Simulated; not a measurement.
**HgF, one cell by several methods**

```yaml
crystal:
  lattice:
    - [-1.83000, 1.83000, 5.45000]
    - [1.83000, -1.83000, 5.45000]
    - [1.83000, 1.83000, -5.45000]
  atoms:
    - { symbol: Hg, position: [0.11100, 0.11100, 0.00000] }
    - { symbol: Hg, position: [0.88900, 0.88900, 0.00000] }
    - { symbol: F, position: [0.32300, 0.32300, 0.00000] }
    - { symbol: F, position: [0.67700, 0.67700, 0.00000] }
```

Atom numbers follow the list: Hg1, Hg2, F3, F4.

The geometry is COD entry 9008977, unchecked; take it as a test cell.

Spin–orbit coupling is left out, though it moves levels of the heavy atoms by tenths of an eV or more.

All numbers are computed: DFT, PBEsol, PAW with the program's default frozen-core files, scalar-relativistic; DFT, PBEsol, all-electron PAW with datasets made for the crystal, scalar-relativistic; DFT, PBEsol, all-electron LAPW, scalar-relativistic.

For PAW: a Γ-centred 10×10×10 k mesh, Fermi–Dirac smearing of 0.02 eV, cutoff 420 eV, no spin polarisation; the PAW files were made with PBE, and the program remakes their frozen cores for this functional. The crystal-made all-electron datasets (AE datasets) take a cutoff of 360 eV at this cell. LAPW targets a basis error of 1 meV/atom. The runs share mesh, smearing and spin set-up. Plane-wave (PAW) pressures include the program's estimate of the Pulay term.

Stress and pressure are positive in compression.

Levels count from the top of the valence band.

```json
{"quantity": "pressure (GPa)", "PAW": "-0.52", "AE datasets": "-0.52", "LAPW": "-0.52"}
{"quantity": "stress xx (GPa)", "PAW": "-1.54", "AE datasets": "-1.55", "LAPW": "-1.55"}
{"quantity": "stress zz (GPa)", "PAW": "1.51", "AE datasets": "1.53", "LAPW": "1.53"}
{"quantity": "force on Hg1, z (eV/Å)", "PAW": "2.503", "AE datasets": "2.511", "LAPW": "2.510"}
{"quantity": "force on F3, z (eV/Å)", "PAW": "-0.788", "AE datasets": "-0.786", "LAPW": "-0.786"}
{"quantity": "band gap (eV)", "PAW": "1.310", "AE datasets": "1.312", "LAPW": "1.312"}
{"quantity": "highest filled level at Γ (eV)", "PAW": "-1.969", "AE datasets": "-1.967", "LAPW": "-1.967"}
{"quantity": "lowest empty level at Γ (eV)", "PAW": "3.457", "AE datasets": "3.459", "LAPW": "3.459"}
{"quantity": "highest filled level at X (eV)", "PAW": "-0.167", "AE datasets": "-0.167", "LAPW": "-0.168"}
{"quantity": "lowest empty level at X (eV)", "PAW": "4.162", "AE datasets": "4.166", "LAPW": "4.165"}
```

PAW's pressure differs from the LAPW value by about 0.01 GPa or less.

Cost: 3 timed runs behind this (inputs of 4 atoms) took 40 s to 5.8 min of wall time each, on one thread of Arm Neoverse V2. Launch command: `dft run input.yaml --threads 1 --pin off --max-ram 4096MiB --backend cpu --events-out ev --progress --plain --runs-dir out`. The hosts were shared, so the times are rough. The program was a development build.
